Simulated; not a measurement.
Polymorphs of ZrRe₂

Computed with DFT PBE, scalar-relativistic, plane waves, PAW. Settings: cutoff 420 eV, Γ-centred meshes spaced at most about 0.3 Å⁻¹, and about 0.25 Å⁻¹ or finer for metals (2π included), Gaussian smearing. No spin polarisation.

Energies over the elements count from the elements' standard structures at the same level, with no fitted energy shifts.

All energies are static (0 K, no zero-point motion). Only the structures computed here compete, so a lower one can exist. These runs have no spin–orbit coupling, which can matter for Re.

Invented guesses and database cells were relaxed alike, and ends that match in structure were merged. ΔE counts from the first row. Coordination counts all near atoms (those within 1.25 times the shortest distance at each site; a plus sign parts nearer from farther groups; a slash parts the counts of unlike sites). The ends were matched against large subsets of the Crystallography Open Database and the Materials Project, so a missing match doesn't prove that a structure is unreported.

| # | reached from | type and space group | atoms | Å³/atom | coordination | ΔE (meV/atom) | gap on mesh (eV) | in databases |
| --- | --- | --- | --- | --- | --- | --- | --- | --- |
| 1 | a cell as deposited in COD | hexagonal Laves (C14), P6_3/mmc (No. 194) | 12 | 17.6 | Zr 16, Re 6+6 | 0 | 0.00 | COD |
| 2 | NbFe2 type (Fd-3m) | cubic Laves (C15), Fd-3m (No. 227) | 6 | 17.6 | Zr 16, Re 6+6 | 36 | 0.00 | no match |
| 3 | MoSi2 (C11b) type (I4/mmm) | MoSi2 (C11b), I4/mmm (No. 139) | 3 | 17.0 | Zr 8+6, Re 8+5 | 292 | 0.00 | no match |
| 4 | Cu2Sb type (P4/nmm) | Cu2Sb, P4/nmm (No. 129) | 6 | 19.3 | Zr 9+4, Re 4+5/4+8 | 493 | 0.00 | no match |
| 5 | TaS2 type (P6_3/mmc) | P6_3/mmc (No. 194) | 6 | 16.9 | Zr 12, Re 12 | 542 | 0.00 | no match |
| 6 | CoCl2 type (P-3m1) | P-3m1 (No. 164) | 3 | 17.1 | Zr 12, Re 12 | 572 | 0.00 | no match |
| 7 | TbCd2 type (P6/mmm) | P6/mmm (No. 191) | 3 | 17.5 | Zr 14, Re 3+8 | 612 | 0.00 | no match |
| 8 | VSi2 type (P6_422) | P6_422 (No. 181) | 9 | 17.3 | Zr 10, Re 10+2 | 652 | 0.00 | no match |

The lowest: Space group P6_3/mmc (No. 194), hexagonal, a = 5.297 Å, c = 8.670 Å. Zr is surrounded by 12 Re at 3.08–3.11 Å and 4 Zr at 3.24–3.27 Å; Re on a site of symmetry mm2 has 6 Re at 2.57–2.72 Å and 6 Zr at 3.08–3.11 Å; Re on a site of symmetry -3m is surrounded by 6 Re at 2.68 Å and 6 Zr at 3.10 Å. Its energy over the elements is −0.37 eV/atom. It is a structure that the Crystallography Open Database (COD) lists.

```xyz
12
Lattice="5.2971 0.0000 0.0000 -2.6486 4.5874 0.0000 0.0000 0.0000 8.6705" Properties=species:S:1:pos:R:3 pbc="T T T"
Zr    0.0000    3.0583    0.5322
Zr    2.6486    1.5291    4.8675
Zr    0.0000    3.0583    3.8030
Zr    2.6486    1.5291    8.1382
Re    2.6486    3.0150    2.1676
Re   -1.2867    3.8012    6.5028
Re    1.3618    0.7862    2.1676
Re    0.0000    1.5725    6.5028
Re    3.9353    0.7862    2.1676
Re    1.2867    3.8012    6.5028
Re    0.0000    0.0000    0.0000
Re    0.0000    0.0000    4.3352
```

The second: Space group Fd-3m (No. 227), cubic, a = 7.498 Å. Zr is surrounded by 12 Re at 3.11 Å and 4 Zr at 3.25 Å; around Re lie 6 Re at 2.65 Å and 6 Zr at 3.11 Å. Counting all near atoms, the first and the second both have Zr 16, Re 6+6. Cells relaxed within their symmetry can be saddle points. Some candidate types were left out of the draw beforehand, so a known form may be missing.
